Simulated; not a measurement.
All numbers below come from an electronic-structure code, DFT PBE, scalar-relativistic, plane waves, PAW. Settings: cutoff 420 eV, Γ-centred meshes spaced at most about 0.3 Å⁻¹ (2π included), Gaussian smearing. No spin polarisation.

These are static total energies at zero pressure.

Two relaxed structures of Al3GaN4:

A.

```cif
data_structure
_symmetry_space_group_name_H-M 'Pm'
_symmetry_Int_Tables_number 6
_cell_length_a 5.0830
_cell_length_b 3.1511
_cell_length_c 5.4554
_cell_angle_alpha 90.000
_cell_angle_beta 90.040
_cell_angle_gamma 90.000
_cell_volume 87.38
loop_
_atom_site_label
_atom_site_type_symbol
_atom_site_symmetry_multiplicity
_atom_site_Wyckoff_symbol
_atom_site_fract_x
_atom_site_fract_y
_atom_site_fract_z
_atom_site_occupancy
Al1 Al 1 b 0.50017 0.50000 0.16730 1
Al2 Al 1 b 0.00064 0.50000 0.83503 1
Al3 Al 1 a 0.00095 0.00000 0.33148 1
Ga1 Ga 1 a 0.49941 0.00000 0.66622 1
N1 N 1 a 0.11009 0.00000 0.66627 1
N2 N 1 b 0.12284 0.50000 0.16717 1
N3 N 1 b 0.62584 0.50000 0.84125 1
N4 N 1 a 0.62367 0.00000 0.32528 1
```

B.

```cif
data_structure
_symmetry_space_group_name_H-M 'P-4m2'
_symmetry_Int_Tables_number 115
_cell_length_a 3.1420
_cell_length_b 3.1420
_cell_length_c 8.8600
_cell_angle_alpha 90.000
_cell_angle_beta 90.000
_cell_angle_gamma 90.000
_cell_volume 87.47
loop_
_atom_site_label
_atom_site_type_symbol
_atom_site_symmetry_multiplicity
_atom_site_Wyckoff_symbol
_atom_site_fract_x
_atom_site_fract_y
_atom_site_fract_z
_atom_site_occupancy
Al1 Al 2 f 0.50000 0.50000 0.25417 1
Al2 Al 1 d 0.00000 0.00000 0.50000 1
Ga1 Ga 1 a 0.00000 0.00000 0.00000 1
N1 N 2 g 0.50000 0.00000 0.13279 1
N2 N 2 g 0.00000 0.50000 0.37697 1
```

Problem. Which form is favoured at zero pressure, and by what margin per atom?

Solution. A is lower, by 15 meV/atom. A has Al and Ga ordered on wurtzite sites, space group Pm (No. 6), 10.9 Å³/atom and a gap of 3.37 eV on its mesh; B has Al and Ga ordered on zinc blende sites, space group P-4m2 (No. 115), 10.9 Å³/atom and a gap of 3.21 eV. In A, Al on its first site has 4 N at 1.89–1.92 Å; Ga is surrounded by 4 N at 1.95–1.98 Å; N on its first site has 3 Al at 1.91 Å and 1 Ga at 1.98 Å; 5 more sites not described. In B, around Al on a site of symmetry 2mm lie 4 N at 1.90–1.91 Å; around Ga lie 4 N at 1.96 Å; around N on its first site lie 2 Al at 1.90 Å and 2 Ga at 1.96 Å; 2 more sites not described. Origin: A, reached from a Materials Project cell; B, invented.

Kohn–Sham gaps at this level usually fall short of measured ones. Cells relaxed within their symmetry can be saddle points.
